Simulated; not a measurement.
A plane-wave DFT run (scalar-relativistic PAW potentials unless the input names others): input and command.

```yaml
crystal:
  lattice:
    - [-1.00249676, 1.00249676, 1.00249676]
    - [1.00249676, -1.00249676, 1.00249676]
    - [1.00249676, 1.00249676, -1.00249676]
  atoms:
    - { symbol: Be, position: [0.0, 0.0, 0.0] }
basis:
  ecutwfc: 420
kpoints:
  mp_grid: { grid: [24, 24, 24] }
hamiltonian:
  xc: pbe
scf:
  occupations: { method: gaussian, width: 0.1 }
  max_iter: 75
output:
  forces: true
  eigenvalues: true
  stress: true
relax:
  adjacent_minimum: "off"
  f_tol: 0.005
  max_steps: 80
  cell: { stress_tol: 0.05 }
```

```bash
dft run input.yaml --threads 1 --pin off --max-ram 2560MiB --backend cpu --events-out ev --progress --plain --runs-dir out
```

Abridged log:
```
The last accepted step is kept in <dir> (removed where the run ends without a failure and the disk answers)
Pseudopotentials: kind: paw
Pseudopotential: Be, paw, valence charge 2, recommended cutoff 420 eV (normal)
Functional definition: PBE
Crystal: 1 atom, lattice volume = 4.030 Å³
Basis set: ecut = 420 eV, 79 PW (Γ), exchange–correlation on 24×24×24 points (8 copies of the dense FFT grid, shifted against one another)
Bands: 5, of which v1, the nominal top of the filled ones, is band 1 counted from 1 (0 counted from 0)
Symmetry: 48 space group operations
Space group: Im-3m (ITA 229), of the structure as read, at distance tolerance 1.6e-5 Å
k-points: 413 of 13824
Initial density: superposition of atomic densities (neutral atoms: chi_scale 0, normalization atom), corrected by the library's trained network
Initial wavefunctions: pseudopotential atomic-orbital guess
Functional: x = pbe(κ = 0.804, μ = 0.21951497), c = pbe(β = 0.06672455)
SCF iter   1: F=—  HF=-90.881740 eV  |F-HF|=—  |Δ(HF+E_count)|=         —  Δρ=4.09e-3  dr2=1.06e-4  ethr=1.77e-3  ⟨swp⟩=3.3  Hψ=17420  notcnv=0
SCF iter   2: F=—  HF=-90.882068 eV  |F-HF|=—  |Δ(HF+E_count)|=   3.28e-4  Δρ=2.07e-3  dr2=2.73e-5  ethr=5.32e-6  ⟨swp⟩=1.0  Hψ=5379  notcnv=0
SCF iter   3: F=—  HF=-90.882110 eV  |F-HF|=—  |Δ(HF+E_count)|=   4.18e-5  Δρ=1.69e-5  dr2=2.69e-9  ethr=1.37e-6  ⟨swp⟩=1.5  Hψ=2420  notcnv=0
SCF iter   4: F=-90.882110 eV  HF=-90.882110 eV  |F-HF|=5.58e-12  |Δ(HF+E_count)|=   2.78e-9  Δρ=2.51e-6  dr2=4.70e-11  ethr=1.35e-10  ⟨swp⟩=2.0  Hψ=2621  notcnv=0
SCF iter   5: F=-90.882110 eV  HF=-90.882110 eV  |F-HF|=2.84e-14  |Δ(HF+E_count)|=  2.63e-12  Δρ=8.75e-8  dr2=7.56e-14  ethr=2.35e-12  ⟨swp⟩=2.0  Hψ=2620  notcnv=0
SCF iter   6: F=-90.882110 eV  HF=-90.882110 eV  |F-HF|=2.84e-14  |Δ(HF+E_count)|=    0.00e0  Δρ=4.03e-9  dr2=2.09e-16  ethr=1.00e-12  ⟨swp⟩=1.2  Hψ=6052  notcnv=0
SCF 1 converged in 6 iterations: F = -90.882110 eV  dr2 = 2.09e-16
relax step   1: F+E_penalty+E_count = -90.88211014 eV  Δ(F+E_penalty+E_count) = +0.000e0 eV  max|allowed force component| = 0.000e0 eV/Å  Δτ_max = 0.0000 Å  P = +245.297 GPa  Ω = 4.030 Å³  (6 SCF iters, accepted)
Crystal: 1 atom, lattice volume = 4.661 Å³
Basis set: ecut = 420 eV, 87 PW (Γ), exchange–correlation on 24×24×24 points (8 copies of the dense FFT grid, shifted against one another)
Initial density: handed on by an earlier stage of this run
Initial wavefunctions: those handed on with the density
SCF iter   1: F=—  HF=-91.647397 eV  |F-HF|=—  |Δ(HF+E_count)|=         —  Δρ=1.05e-2  dr2=2.37e-3  ethr=1.19e-4  ⟨swp⟩=1.0  Hψ=21342  notcnv=0
SCF iter   2: F=—  HF=-91.646506 eV  |F-HF|=—  |Δ(HF+E_count)|=   8.91e-4  Δρ=5.23e-3  dr2=5.87e-4  ethr=1.19e-4  ⟨swp⟩=1.0  Hψ=2065  notcnv=0
   ...
SCF iter   4: F=—  HF=-92.662963 eV  |F-HF|=—  |Δ(HF+E_count)|=   8.12e-8  Δρ=8.53e-7  dr2=3.32e-11  ethr=1.12e-10  ⟨swp⟩=2.0  Hψ=2485  notcnv=0
SCF iter   5: F=-92.662963 eV  HF=-92.662963 eV  |F-HF|=4.26e-14  |Δ(HF+E_count)|=  1.95e-12  Δρ=6.38e-9  dr2=1.00e-15  ethr=1.00e-12  ⟨swp⟩=3.9  Hψ=4135  notcnv=0
SCF 8 converged in 5 iterations: F = -92.662963 eV  dr2 = 1.00e-15
Crystal: 1 atom, lattice volume = 7.815 Å³
SCF iter   1: F=—  HF=-92.663135 eV  |F-HF|=—  |Δ(HF+E_count)|=         —  Δρ=1.68e-4  dr2=5.30e-7  ethr=2.64e-8  ⟨swp⟩=2.5  Hψ=21227  notcnv=0
SCF iter   2: F=—  HF=-92.663171 eV  |F-HF|=—  |Δ(HF+E_count)|=   3.60e-5  Δρ=8.44e-5  dr2=1.32e-7  ethr=2.64e-8  ⟨swp⟩=1.9  Hψ=2456  notcnv=0
SCF iter   3: F=-92.663170 eV  HF=-92.663170 eV  |F-HF|=9.22e-12  |Δ(HF+E_count)|=   7.64e-7  Δρ=2.34e-6  dr2=1.88e-10  ethr=5.00e-9  ⟨swp⟩=4.8  Hψ=10791  notcnv=0
SCF 9 converged in 3 iterations: F = -92.663170 eV  dr2 = 1.88e-10
relax step   9: F+E_penalty+E_count = -92.66317009 eV  Δ(F+E_penalty+E_count) = -2.072e-4 eV  max|allowed force component| = 0.000e0 eV/Å  Δτ_max = 0.0000 Å  P = +0.026 GPa  Ω = 7.815 Å³  energy of the carried Pulay correction = -1.433e-5 eV  (3 SCF iters, dr2 threshold 1.00e-7 eV, accepted)
SCF iter   1: F=—  HF=-92.663146 eV  |F-HF|=—  |Δ(HF+E_count)|=         —  Δρ=7.46e-6  dr2=6.81e-10  ethr=1.43e-10  ⟨swp⟩=3.2  Hψ=26063  notcnv=0
SCF iter   2: F=—  HF=-92.663184 eV  |F-HF|=—  |Δ(HF+E_count)|=   3.84e-5  Δρ=3.62e-6  dr2=1.44e-10  ethr=3.40e-11  ⟨swp⟩=2.0  Hψ=2485  notcnv=0
SCF iter   3: F=-92.663184 eV  HF=-92.663184 eV  |F-HF|=5.41e-12  |Δ(HF+E_count)|=  6.27e-10  Δρ=3.26e-7  dr2=1.46e-12  ethr=1.00e-12  ⟨swp⟩=2.9  Hψ=6157  notcnv=0
SCF 10 converged in 3 iterations: F = -92.663184 eV  dr2 = 1.46e-12
SCF converged after 3 iterations
Free energy (F): -92.663184 eV
Harris-Foulkes:  -92.663184 eV  (|F-HF|=5.41e-12)
Internal energy: -92.662221 eV  (E = F + TS)
E sigma→0 (E₀):  -92.662703 eV
Entropy (-TS):   -0.000963 eV (-0.963 meV/atom)
Fermi energy:    9.209210 eV
--- Forces (eV/Å), atoms counted from 1 ---
  atom   1  Be     0.00000000     0.00000000     0.00000000
--- Stress (GPa, compression-positive) ---
        0.027190       0.000000       0.000000
        0.000000       0.027190       0.000000
        0.000000       0.000000       0.027190
  P = ⅓ Tr σ = 0.0272 GPa (0.272 kbar)
--- Relaxed structure (8 steps of the walk, 8 accepted, 2 SCFs on fresh bases) ---
  F+E_penalty+E_count = -92.66318415 eV   max|allowed force component| = 0.000e0 eV/Å   (the final SCF, on the basis selected at the relaxed cell)
  cell:  # Å, volume = 7.8153 Å³
    - [-1.25014768, 1.25014768, 1.25014768]
    - [1.25014768, -1.25014768, 1.25014768]
    - [1.25014768, 1.25014768, -1.25014768]
  atoms:
    - { symbol: Be, position: [0.0, 0.0, 0.0] }
```

One setting here is unusual or wrong in general: a lattice far too small (lattice vectors times 0.800). For this cell it did little harm to the result, because the relaxation undid it: the run converged in 44 SCF iterations over all its steps (reference: 14) with an energy at zero smearing within 0.01 meV/atom of the reference's, a relaxed volume of 7.82 Å³/atom, pressure 0.03 GPa, largest force 0.000 eV/Å, no gap on the mesh. A reference run of the cell with lattice vectors -1.2531 1.2531 1.2531; 1.2531 -1.2531 1.2531; 1.2531 1.2531 -1.2531 Å and the atoms in their places converged, and the end of its own relaxation has a relaxed volume of 7.82 Å³/atom, pressure 0.01 GPa, largest force 0.000 eV/Å, no gap on the mesh.

It took 13 s on 1 thread of Arm Neoverse V2, on a shared host, peak memory 0.27 GiB.